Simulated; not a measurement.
# Ta2CS2 (P-3m1): band structure with LDA

Aim: the band structure of Ta2CS2 with LDA.

All numbers are computed with an electronic-structure code; they aren't measurements. Logs are shortened: lines on timing, memory, paths and dates and some standing lists are left out, and cuts for length are marked.

### Step 1. The crystal as given

Symmetry: P-3m1, No. 164, trigonal system. The conventional cell has a = 3.287 Å, b = 3.287 Å, c = 8.824 Å, α = 90.00°, β = 90.00°, γ = 120.00°. Around Ta (site symmetry 3m) lie 3 C at 2.24 Å and 3 S at 2.48 Å. Around S (site symmetry 3m) lie 3 Ta at 2.48 Å. C (site symmetry -3m) is surrounded by 6 Ta at 2.24 Å.

The cell comes from a database or a generator and needn't be the stable form of this composition.

### Step 2. Band structure, LDA

Contents of input.yaml:

```yaml
crystal:
  lattice:
    - [3.2867645185, 0.0, 0.0]
    - [-1.6433822592, 2.8464215693, 0.0]
    - [0.0, 0.0, 8.82369465]
  atoms:
    - { symbol: Ta, position: [0.3333333333, 0.6666666667, 0.13417492] }
    - { symbol: Ta, position: [0.6666666667, 0.3333333333, 0.86582508] }
    - { symbol: S, position: [0.6666666667, 0.3333333333, 0.31588066] }
    - { symbol: S, position: [0.3333333333, 0.6666666667, 0.68411934] }
    - { symbol: C, position: [0.0, 0.0, 0.0] }
hamiltonian:
  xc: lda
  pseudopotentials: { kind: paw }
kpoints:
  mp_grid: { grid: [9, 9, 3] }
  band_path:
    path:
      - [[0.0, 0.0, 0.0], [0.5, 0.0, 0.0], [0.3333333333, 0.3333333333, 0.0], [0.0, 0.0, 0.0], [0.0, 0.0, 0.5], [0.5, 0.0, 0.5], [0.3333333333, 0.3333333333, 0.5], [0.0, 0.0, 0.5]]
      - [[0.5, 0.0, 0.5], [0.5, 0.0, 0.0]]
      - [[0.3333333333, 0.3333333333, 0.0], [0.3333333333, 0.3333333333, 0.5]]
    npoints: 14
scf:
  occupations: { method: gaussian, width: 0.1 }
  n_extra_bands: 12
output:
  forces: true
  stress: true
  eigenvalues: true
  fatbands: false
  write_density: true
  write_potential: true
  elf: true
  volumetric_format: npy
```

Potentials or basis: built-in PAW.

Run with:

```console
$ dft run input.yaml --threads 2 --pin off --max-ram 5632MiB --backend cpu --events-out ev --progress --plain --runs-dir out
```

Output:

```text
Warning: RAYON_NUM_THREADS=2 ignored (pool sized by the plan → 2); use --threads N
scf.n_extra_bands = 12 over 21 filled bands (N_el = 42.0): the run solves 33 bands
Engine: dft, aarch64-unknown-linux-gnu
Pseudopotentials: kind: paw
Pseudopotential: Ta, paw, valence charge 13, recommended cutoff 420 eV (normal), Ta.paw
Pseudopotential: S, paw, valence charge 6, recommended cutoff 420 eV (normal), S.paw
Pseudopotential: C, paw, valence charge 4, recommended cutoff 420 eV (normal), C.paw
Functional definition: SPW92
  exchange = slater_x
  correlation = pw_c
Crystal: 5 atoms, lattice volume = 82.550 Å³
Basis set: ecut = 420 eV, 1625 PW (Γ)
Bands: 33, of which v1, the nominal top of the filled ones, is band 21 counted from 1 (20 counted from 0)
Symmetry: 12 space group operations
Space group: P-3m1 (ITA 164), of the structure as read, at distance tolerance 4.4e-5 Å
k-points: 31 of 243
Non-local potential: Ta, projectors of the file, l = 0: 3, l = 1: 2, l = 2: 2, l = 3: 1
Non-local potential: S, projectors of the file, l = 0: 2, l = 1: 2, l = 2: 2
Non-local potential: C, projectors of the file, l = 0: 2, l = 1: 2, l = 2: 1
PAW form: soft (Blöchl's): semilocal exchange-correlation on the pseudo side does not see the compensation charge
PAW frozen core: Ta, regenerated for the run's functional, and the local potential with it (the file was generated under x = pbe(κ = 0.804, μ = 0.2195149727645171), c = pbe(β = 0.06672455060314922))
PAW frozen core: S, regenerated for the run's functional, and the local potential with it (the file was generated under x = pbe(κ = 0.804, μ = 0.2195149727645171), c = pbe(β = 0.06672455060314922))
PAW frozen core: C, regenerated for the run's functional, and the local potential with it (the file was generated under x = pbe(κ = 0.804, μ = 0.2195149727645171), c = pbe(β = 0.06672455060314922))
PAW one-centre angular grid: Ta, 590 points (default); XC on 64 Gauss nodes
PAW one-centre angular grid: S, 110 points (default); XC on 64 Gauss nodes
PAW one-centre angular grid: C, 110 points (default); XC on 64 Gauss nodes
Initial density: superposition of atomic densities (neutral atoms: chi_scale 0, normalization atom), corrected by the library's trained network
Initial wavefunctions: pseudopotential atomic-orbital guess
Functional: x = slater, c = lda
SCF iter   1: F=—  HF=-21352.323610 eV  |F-HF|=—  |Δ(HF+E_count)|=         —  Δρ=1.05e-2  dr2=4.29e-1  ethr=1.77e-3  ⟨swp⟩=6.1  Hψ=4961  notcnv=0  defer=6
preconditioner: auto → LDOS  [metal: Δε(μ)=0.042 eV  Ē_g=10.234 eV  σ=0.100 eV  W_gap=0.23  n_scr=24 (ndim 8)  ℏωp=20.8 eV  f_vac=0.031  D(μ)=0.99/eV (n_scr^D=4)  β→1.0]
SCF iter   2: F=—  HF=-21352.331193 eV  |F-HF|=—  |Δ(HF+E_count)|=   7.58e-3  Δρ=1.03e-2  dr2=4.18e-1  ethr=1.02e-3  ⟨swp⟩=2.9  Hψ=1586  notcnv=0  defer=147
SCF iter   3: F=—  HF=-21352.271250 eV  |F-HF|=—  |Δ(HF+E_count)|=   5.99e-2  Δρ=1.53e-3  dr2=6.63e-3  ethr=9.96e-4  ⟨swp⟩=2.1  Hψ=1284  notcnv=0  defer=147
SCF iter   4: F=—  HF=-21352.270050 eV  |F-HF|=—  |Δ(HF+E_count)|=   1.20e-3  Δρ=3.98e-4  dr2=1.14e-4  ethr=1.58e-5  ⟨swp⟩=2.0  Hψ=1226  notcnv=0  defer=142
SCF iter   5: F=—  HF=-21352.270034 eV  |F-HF|=—  |Δ(HF+E_count)|=   1.57e-5  Δρ=7.23e-5  dr2=4.04e-6  ethr=2.72e-7  ⟨swp⟩=2.1  Hψ=1304  notcnv=0  defer=142
SCF iter   6: F=—  HF=-21352.270037 eV  |F-HF|=—  |Δ(HF+E_count)|=   2.44e-6  Δρ=2.08e-5  dr2=3.38e-7  ethr=9.63e-9  ⟨swp⟩=2.5  Hψ=1499  notcnv=0  defer=142
SCF iter   7: F=-21352.270037 eV  HF=-21352.270037 eV  |F-HF|=2.06e-9  |Δ(HF+E_count)|=   4.11e-8  Δρ=4.07e-6  dr2=8.82e-9  ethr=2.38e-10  ⟨swp⟩=16.4  Hψ=7672  notcnv=0
SCF 1 converged in 7 iterations: F = -21352.270037 eV  dr2 = 8.82e-9
NSCF: frozen V_eff on 129 k-points
SCF converged after 7 iterations
Free energy (F): -21352.270037 eV
Harris-Foulkes:  -21352.270037 eV  (|F-HF|=2.06e-9)
Internal energy: -21352.265138 eV  (E = F + TS)
E sigma→0 (E₀):  -21352.267588 eV
Entropy (-TS):   -0.004898 eV (-0.980 meV/atom)
Fermi energy:    11.885466 eV
--- Per-component energies (eV) ---
  E_band       = -341.021703
  E_kinetic    = 1035.763506
  E_local      = -3463.130647  (includes V_loc(G=0)·N_el)
  E_nonlocal   = 126.445833
  E_hartree    = 1429.787412
  E_xc         = -675.483208
  E_vxc        = -644.960762  (∫ρ·V_xc dr)
  E_paw        = -17526.872257  (= ΣΔE_a)
  E_vpaw       = -254.718255  (= ΣTr[D̂ρ^β])
  E_aug_tail   = 0.000354  (compensation charges beyond the density's cutoff)
  E_ewald      = -2279.663165
  E_core_change = 0.887033  (= ΣΔE_core)
  E_smearing   = -0.004898  (= −TS)
  E_closure    = -0.000000  (closes the sum)
  Σ components = -21352.270037   (vs F -21352.270037, Δ=0.00e0)
--- Forces (eV/Å), atoms counted from 1 ---
  atom   1  Ta     0.00000000    -0.00000000    -0.43798456
  atom   2  Ta    -0.00000000     0.00000000     0.43798456
  atom   3  S      0.00000000    -0.00000000    -0.17571197
  atom   4  S     -0.00000000     0.00000000     0.17571197
  atom   5  C     -0.00000000    -0.00000000    -0.00000000
  max |Σ_I F_I| component: 1.85e-17 eV/Å
--- Stress (GPa, compression-positive) ---
       -8.096953       0.000000       0.000000
       -0.000000      -8.096953       0.000000
        0.000000       0.000000      -5.841155
  P = ⅓ Tr σ = -7.3450 GPa (-73.450 kbar)
--- Band table (eV; the first three rows and the last of 31) ---
  k-point 0: bands = ["-56.5546", "-56.5170", "-23.3173", "-22.9749", "-22.9749", "-22.9014", "-22.9014", "-22.8749", "-2.5208", "-1.7244", "0.2586", "5.0105", "7.0864", "7.0864", "7.5477", "9.7218", "9.7218", "10.7551", "11.2184", "11.2184", "11.7673", "11.7673", "11.7849", "13.7429", "13.7429", "14.0467", "15.0690", "15.0690", "16.5870", "18.4031", "18.7640", "18.7640", "20.0216"]
  k-point 1: bands = ["-56.5546", "-56.5170", "-23.3173", "-22.9749", "-22.9749", "-22.9014", "-22.9014", "-22.8749", "-2.4417", "-1.8679", "0.3725", "4.7690", "7.0847", "7.0847", "8.2278", "9.7371", "9.7371", "9.8103", "11.2253", "11.2253", "11.7238", "11.7238", "12.1404", "13.7430", "13.7430", "14.0097", "15.1155", "15.1155", "17.1296", "18.5143", "18.7564", "18.7564", "19.6535"]
  k-point 2: bands = ["-56.5516", "-56.5160", "-23.3053", "-23.0331", "-22.9906", "-22.9374", "-22.9055", "-22.8639", "-2.3073", "-1.5955", "0.2677", "5.2690", "6.5173", "7.1982", "8.1501", "8.9107", "9.7396", "10.1001", "10.5893", "10.8240", "11.3153", "12.2912", "12.4440", "13.7314", "14.0574", "14.6261", "15.0252", "15.0967", "17.1733", "18.2622", "18.7254", "19.3566", "20.5044"]
  k-point 30: bands = ["-56.5164", "-56.5164", "-23.2855", "-23.2706", "-23.2706", "-23.0968", "-22.9378", "-22.9378", "-0.3537", "-0.3537", "0.8012", "5.9836", "5.9836", "6.7999", "6.9166", "8.1243", "8.1690", "8.1690", "8.6807", "8.6807", "12.8277", "12.8277", "12.9857", "14.9423", "14.9423", "15.0611", "16.9960", "17.4610", "17.6568", "17.6568", "20.1093", "20.1093", "21.0201"]
```

Run time: 6.4 s. Hardware: 2 threads of Arm Neoverse V1, shared host; peak memory 0.45 GiB.

What came out:

```yaml
Free_energy: -21352.2700 eV
Pressure: -7.3 GPa
Largest_force: 0.438 eV/Å
Band_gap_on_the_k_mesh: none (metal or under the smearing width)
```

Forces in eV/Å, atoms in the order of the input:
```
Ta   0.000  0.000 -0.438
Ta   0.000  0.000  0.438
S    0.000  0.000 -0.176
S    0.000  0.000  0.176
C    0.000  0.000  0.000
```

Levels at the corners of the path, in eV from the Fermi level:
| point | band 18 | band 19 | band 20 | band 21 | band 22 | band 23 | band 24 | band 25 |
| --- | --- | --- | --- | --- | --- | --- | --- | --- |
| Γ | -1.13 | -0.67 | -0.67 | -0.12 | -0.12 | -0.10 | 1.86 | 1.86 |
| M | -2.41 | -2.26 | -2.06 | -1.53 | 1.74 | 2.43 | 3.00 | 3.21 |
| K | -3.73 | -3.17 | -3.17 | 0.90 | 0.91 | 0.91 | 3.06 | 3.06 |
| Γ | -1.13 | -0.67 | -0.67 | -0.12 | -0.12 | -0.10 | 1.86 | 1.86 |
| A | -2.14 | -0.66 | -0.66 | -0.18 | -0.18 | 0.33 | 1.86 | 1.86 |
| L | -2.50 | -2.43 | -2.00 | -1.42 | 1.68 | 2.43 | 2.93 | 3.18 |
| H | -3.71 | -3.22 | -3.22 | 0.95 | 0.95 | 1.18 | 3.03 | 3.06 |
| A | -2.14 | -0.66 | -0.66 | -0.18 | -0.18 | 0.33 | 1.86 | 1.86 |
| L | -2.50 | -2.43 | -2.00 | -1.42 | 1.68 | 2.43 | 2.93 | 3.18 |
| M | -2.41 | -2.26 | -2.06 | -1.53 | 1.74 | 2.43 | 3.00 | 3.21 |
| K | -3.73 | -3.17 | -3.17 | 0.90 | 0.91 | 0.91 | 3.06 | 3.06 |
| H | -3.71 | -3.22 | -3.22 | 0.95 | 0.95 | 1.18 | 3.03 | 3.06 |

Caveat: spin-orbit coupling is left out, which moves the levels of the heavy elements; the PAW data sets come from PBE, with cores solved anew for the run's functional, which leaves a small shift of forces and pressure.
